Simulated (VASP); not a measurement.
Set up this calculation in VASP 6.6.1, as an ASE script.

- Task: single point
- Functional: LDA
- Potentials or basis: VASP PAW LDA potentials, release 54 (Hg, S)
- Cutoff: 520 eV
- k mesh: 8 × 8 × 8
- Occupations: gaussian, width 0.05 eV
- Spin: no spin polarisation
- Further INCAR settings: ALGO = Normal; EDIFF = 1.00e-06

The system is HgS.

```
Hg S
1.0
     0.00000    2.92585    2.92585
     2.92585    0.00000    2.92585
     2.92585    2.92585    0.00000
Hg S
1 1
Direct
  0.00000 0.00000 0.00000
  0.25000 0.25000 0.25000
```

Measurements of this composition are mostly on another form, of space group No. 152.

One way to write it, as run:

run.py

```python
from ase.calculators.vasp import Vasp
from ase.dft.bandgap import bandgap
from ase.spacegroup import crystal

atoms = crystal(
    ['Hg', 'S'],
    basis=[[0.0, 0.0, 0.0], [0.25, 0.25, 0.25]],
    spacegroup=216,
    setting=1,
    cellpar=[5.8517, 5.8517, 5.8517, 90.0, 90.0, 90.0],
    primitive_cell=True,
)
calc = Vasp(
    directory='calc',
    xc='lda',
    pp='LDA',
    setups='recommended',
    pp_version='54',
    prec='Accurate',
    encut=520,
    ediff=1e-06,
    ismear=0,
    sigma=0.05,
    lreal=False,
    lasph=True,
    nelm=100,
    algo='Normal',
    isif=2,
    lwave=False,
    lcharg=False,
    kpts=[8, 8, 8],
    gamma=True,
)
atoms.calc = calc

print('energy (eV):', atoms.get_potential_energy())
print('free energy (eV):', atoms.get_potential_energy(force_consistent=True))
print('forces (eV/A):')
print(atoms.get_forces())
print('stress (eV/A^3, Voigt):', atoms.get_stress())
print('Fermi level (eV):', calc.get_fermi_level())
gap, top, bottom = bandgap(calc)
print('band gap (eV):', gap, 'from (spin, k, band)', top, 'to', bottom)
```

Potentials or basis: VASP PAW LDA potentials, release 54 (Hg, S).

Run with:

```bash
$ python run.py
```

It gave:

```json
{
  "Pressure": "-0.6 GPa",
  "Band gap on the k mesh": "none (metal or under the smearing width)"
}
```

Run time: 10 s on 1 thread of Intel(R) Xeon(R) Platinum 8488C (Sapphire Rapids), on a shared host, peak memory 0.16 GiB.
